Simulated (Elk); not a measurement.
# K (Im-3m) in Elk: band structure with TB-mBJ

Aim: the band structure of K with TB-mBJ.

Everything below comes from runs of Elk 11.2.3 (patched build). Logs are shortened: lines on timing, memory, paths and dates and some standing lists are left out, and cuts for length are marked.

### Step 1. Starting point

It takes space group Im-3m (No. 229, cubic). The conventional cell has a = 5.395 Å, b = 5.395 Å, c = 5.395 Å, α = 90.00°, β = 90.00°, γ = 90.00°.

### Step 2. Band structure, TB-mBJ

Input file elk.in:

```
tasks
  0
  21
  33
  43
  53

xctype
  100 208 12

rgkmax
  8.0

gmaxvr
  14.0

lmaxapw
  9

lmaxo
  8

nrmtscf
  1.5

nempty
  8

epsengy
  1e-05

maxscl
  80

stype
  3

swidth
  0.001837466

metagga
  .true.

plot1d
  6 80
  0.0 0.0 0.0
  0.5 -0.5 0.5
  0.0 0.0 0.5
  0.0 0.0 0.0
  0.25 0.25 0.25
  0.5 -0.5 0.5

plot3d
  0 0 0
  1 0 0
  0 1 0
  0 0 1
  24 24 24

tshift
  .false.

sppath
  './'

avec
  -5.09764680171 5.09764680171 5.09764680171
  5.09764680171 -5.09764680171 5.09764680171
  5.09764680171 5.09764680171 -5.09764680171

atoms
  1
  'K.in'
  1
  0.0000000000 0.0000000000 0.0000000000   0.000 0.000 0.000

ngridk
  7 7 7
```

Input file K.in:

```
 'K'                                        : spsymb
 'potassium'                                : spname
  -19.0000                                  : spzn
   71271.84090                              : spmass
  0.458831E-06    2.4000    60.4167    500    : rminsp, rmt, rmaxsp, nrmt
   8                                        : nstsp
   1   0   1   2.00000  T                   : nsp, lsp, ksp, occsp, spcore
   2   0   1   2.00000  T
   2   1   1   2.00000  T
   2   1   2   4.00000  T
   3   0   1   2.00000  F
   3   1   1   2.00000  F
   3   1   2   4.00000  F
   4   0   1   1.00000  F
   1                                        : apword
    0.1500   0  F                           : apwe0, apwdm, apwve
   0                                        : nlx
  5    : nlorb
   0   2                                    : lorbl, lorbord
    0.1500   0  F                           : lorbe0, lorbdm, lorbve
    0.1500   1  F
   1   2                                    : lorbl, lorbord
    0.1500   0  F                           : lorbe0, lorbdm, lorbve
    0.1500   1  F
   0   2                                    : lorbl, lorbord
    0.1500   0  F                           : lorbe0, lorbdm, lorbve
   -1.2928   0  T
   1   2                                    : lorbl, lorbord
    0.1500   0  F                           : lorbe0, lorbdm, lorbve
   -0.6889   0  T
   2   2
    0.3000   0  F
    0.3000   1  F
```

Potentials or basis: APW+lo.

Command:

```
$ OMP_NUM_THREADS=4 elk
```

INFO.OUT:

```text
┌─────────────────────────┐
│ Elk code version 11.2.3 │
└─────────────────────────┘

All units are atomic (Hartree, Bohr, etc.)

┌─────────────────────────────────────────────────┐
│ Ground-state run starting from atomic densities │
└─────────────────────────────────────────────────┘

Lattice vectors :
  -5.097646802       5.097646802       5.097646802
   5.097646802      -5.097646802       5.097646802
   5.097646802       5.097646802      -5.097646802

Reciprocal lattice vectors :
 -0.2769075354E-17  0.6162829195      0.6162829195
  0.6162829195     -0.2769075354E-17  0.6162829195
  0.6162829195      0.6162829195     -0.2769075354E-17

Unit cell volume      :    529.8698586
Brillouin zone volume :   0.4681342209

Muffin-tin inner radius fraction :   0.1000000000E-01

Nuclei treated as point charges

Species : 1 (K)
 parameters loaded from : K.in
 name : potassium
 nuclear charge    :   -19.00000000
 electronic charge :    19.00000000
 atomic mass :    71271.84090
 muffin-tin radius :    2.400000000
 number of radial points in muffin-tin :   1497
 inner part over the whole radius :   0.9983131098E-02
 number on inner part of muffin-tin    :    986
 approximate nuclear radius :   0.6514746337E-04
 number of mesh points to nuclear radius :    331
 atomic positions (lattice), magnetic fields (Cartesian) :
  1 :   0.00000000  0.00000000  0.00000000    0.00000000  0.00000000  0.00000000

Total number of atoms per unit cell :    1
Total muffin-tin volume :    57.90583579
 ratio of muffin-tin to unit cell volume :   0.1092831284

Spin treatment :
 spin-unpolarised

Number of Bravais lattice symmetries :   48
Number of crystal symmetries         :   48
Crystal has inversion symmetry
Real symmetric eigensolver will be used

k-point grid :      7     7     7
k-point offset :    0.000000000       0.000000000       0.000000000
k-point set is reduced with full crystal symmetry group
Total number of k-points :       20

Muffin-tin radius times maximum |G+k| :    8.000000000
 using average radius
Maximum |G+k| for APW functions       :    3.333333333
Maximum (1/2)|G+k|²                   :    5.555555556
Maximum |G| for potential and density :    16.00000000
Constant for pseudocharge density :   10
 order of it for each species :   17
 order of it for pair densities of each species (exact exchange by exxq0 0: 19) :   13
Radial integration step length :    1

G-vector grid sizes :     45    45    45
Number of G-vectors :    36753

Maximum angular momentum used for
 APW functions            :    9
 outer part of muffin-tin :    8
 inner part of muffin-tin :    2

Total nuclear charge    :   -19.00000000
Total core charge       :    10.00000000
Total valence charge    :    9.000000000
Total excess charge     :    0.000000000
Total electronic charge :    19.00000000

Effective Wigner radius, rₛ :    1.881231903

Number of empty states         :      8
Total number of valence states :     13
Total number of core states    :     10

Third-order local-orbitals added for an l without core states : T
Total number of local-orbitals :     18

Using Libxc version 7.0.0
Exchange-correlation functional :    100   208    12
 mgga_x_tb09; lda_c_pw
 gradient requirement :    6
 meta-GGA
 potential-only functional

Smearing type :    3
[... 16 lines left out ...]

Energies :
 Fermi                       :    -0.16431597309082
 sum of occupied eigenvalues :     -375.02015495954
 electron kinetic            :      625.46456694129
 core electron kinetic       :      582.42026138675
 Coulomb                     :     -1193.0508250270
 Coulomb potential           :     -919.37582837897
 nuclear-nuclear             :     -64.429889239878
 electron-nuclear            :     -1338.5685283219
 Madelung                    :     -733.36291083747
 xc potential                :     -81.108893521853
 exchange                    :      0.0000000000000
 correlation                 :      0.0000000000000
 electron entropic           :    -0.59943922345819E-03
 total energy                :     -567.58685752488

Density of states at Fermi energy :    55.08761971
 (states/Hartree/unit cell)

Estimated indirect band gap :   0.3903970129E-02
 from k-point 17 to k-point 15
Estimated direct band gap   :   0.2148306730E-01
 at k-point 4

Charges :
 core                        :    10.00000000
 valence                     :    9.000000000
 interstitial                :    1.075880688
 muffin-tins (core leakage)
  species : 1 (K)
   atom 1                    :    17.92411931     (  0.1352522361E-07)
 total in muffin-tins        :    17.92411931
 total calculated charge     :    18.99999958
 total charge                :    19.00000000
 error                       :   0.4207237829E-06

Tran-Blaha '09 constant c :   0.8838590584

┌─────────────────┐
│ Loop number : 2 │
└─────────────────┘

Energies :
 Fermi                       :    -0.16165023587882
 sum of occupied eigenvalues :     -374.71781116943
 electron kinetic            :      617.04299504506
 core electron kinetic       :      575.46375926124
 Coulomb                     :     -1192.7652764739
 Coulomb potential           :     -919.35958945640
 nuclear-nuclear             :     -64.429889239878
 electron-nuclear            :     -1338.0129692022
 Madelung                    :     -733.08548174565
 xc potential                :     -72.401216758084
 exchange                    :      0.0000000000000
 correlation                 :      0.0000000000000
 electron entropic           :    -0.56408356219906E-03
 total energy                :     -575.72284551236

Density of states at Fermi energy :    52.12867077
 (states/Hartree/unit cell)

Estimated indirect band gap :   0.4179566803E-02
 from k-point 17 to k-point 15
Estimated direct band gap   :   0.2314906423E-01
 at k-point 4

Charges :
 core                        :    10.00000000
 valence                     :    9.000000000
 interstitial                :    1.089195481
 muffin-tins (core leakage)
  species : 1 (K)
   atom 1                    :    17.91080452     (  0.1407249783E-07)
 total in muffin-tins        :    17.91080452
 total calculated charge     :    18.99999962
 total charge                :    19.00000000
 error                       :   0.3834729903E-06

Tran-Blaha '09 constant c :   0.8810658357

RMS change in Kohn-Sham potential (target) :    43.23062609     (   1000000.000    )
Absolute change in total energy (target)   :    8.135987987     (  0.1000000000E-05)

[... 33 loops left out; their totals and residuals stand in TOTENERGY.OUT and RMSDVS.OUT ...]

┌──────────────────┐
│ Loop number : 36 │
└──────────────────┘

Energies :
 Fermi                       :     0.18753939563263E-02
 sum of occupied eigenvalues :     -353.69879699507
 electron kinetic            :      605.02233529983
 core electron kinetic       :      570.37074428287
 Coulomb                     :     -1173.7822020631
 Coulomb potential           :     -912.97882284681
 nuclear-nuclear             :     -64.429889239878
 electron-nuclear            :     -1306.4355774567
 Madelung                    :     -717.29279063971
 xc potential                :     -45.742309448097
 exchange                    :      0.0000000000000
 correlation                 :      0.0000000000000
 electron entropic           :    -0.27109454209435E-03
 total energy                :     -568.76013785783

Density of states at Fermi energy :    24.31594255
 (states/Hartree/unit cell)

Estimated indirect band gap :   0.6579124576E-02
 from k-point 15 to k-point 14
Estimated direct band gap   :   0.4826951837E-01
 at k-point 4

Charges :
 core                        :    10.00000000
 valence                     :    9.000000000
 interstitial                :    1.428745440
 muffin-tins (core leakage)
  species : 1 (K)
   atom 1                    :    17.57125456     (  0.7801562241E-07)
 total in muffin-tins        :    17.57125456
 total calculated charge     :    18.99999996
 total charge                :    19.00000000
 error                       :   0.4057803338E-07

Tran-Blaha '09 constant c :   0.8708840464

RMS change in Kohn-Sham potential (target) :   0.1648851543E-02 (   1000000.000    )
Absolute change in total energy (target)   :   0.1236047638E-06 (  0.1000000000E-05)

Convergence targets achieved

┌──────────────────┐
│ Loop number : 37 │
└──────────────────┘

Energies :
 Fermi                       :     0.18754626320782E-02
 sum of occupied eigenvalues :     -353.69879372053
 electron kinetic            :      605.02233244334
 core electron kinetic       :      570.37074125955
 Coulomb                     :     -1173.7822015281
 Coulomb potential           :     -912.97882250788
 nuclear-nuclear             :     -64.429889239878
 electron-nuclear            :     -1306.4355767224
 Madelung                    :     -717.29279027418
 xc potential                :     -45.742303655980
 exchange                    :      0.0000000000000
 correlation                 :      0.0000000000000
 electron entropic           :    -0.27109453577725E-03
 total energy                :     -568.76014017932

Density of states at Fermi energy :    24.31594186
 (states/Hartree/unit cell)

Estimated indirect band gap :   0.6579124824E-02
 from k-point 15 to k-point 14
Estimated direct band gap   :   0.4826951921E-01
 at k-point 4

Charges :
 core                        :    10.00000000
 valence                     :    9.000000000
 interstitial                :    1.428745454
 muffin-tins (core leakage)
  species : 1 (K)
   atom 1                    :    17.57125455     (  0.7801644841E-07)
 total in muffin-tins        :    17.57125455
 total calculated charge     :    18.99999996
 total charge                :    19.00000000
 error                       :   0.4057893577E-07

Tran-Blaha '09 constant c :   0.8708840471

┌──────────────────────────────┐
│ Self-consistent loop stopped │
└──────────────────────────────┘

Wrote STATE.OUT
```

Wall time 36 s (4 threads of Arm Neoverse V2, shared host); peak memory 0.2 GiB.

What came out:

```
Band gap along the path              : none (metal or under the smearing width)
Density of states at the Fermi level : 0.89 states/eV per cell
```

Levels at the corners of the path, in eV from the Fermi level:
```
point  band 2  band 3  band 4  band 5  band 6  band 7
    Γ  -16.72  -16.72  -16.72   -2.05    3.45    3.45
    H  -16.75  -16.75  -16.75    1.54    1.54    3.33
    N  -16.76  -16.73  -16.72    0.33    0.79    2.64
    Γ  -16.72  -16.72  -16.72   -2.05    3.45    3.45
    P  -16.74  -16.74  -16.74    1.42    1.42    1.42
    H  -16.75  -16.75  -16.75    1.54    1.54    3.33
```

Caveat: this is a model potential without an energy functional, so only levels have meaning.
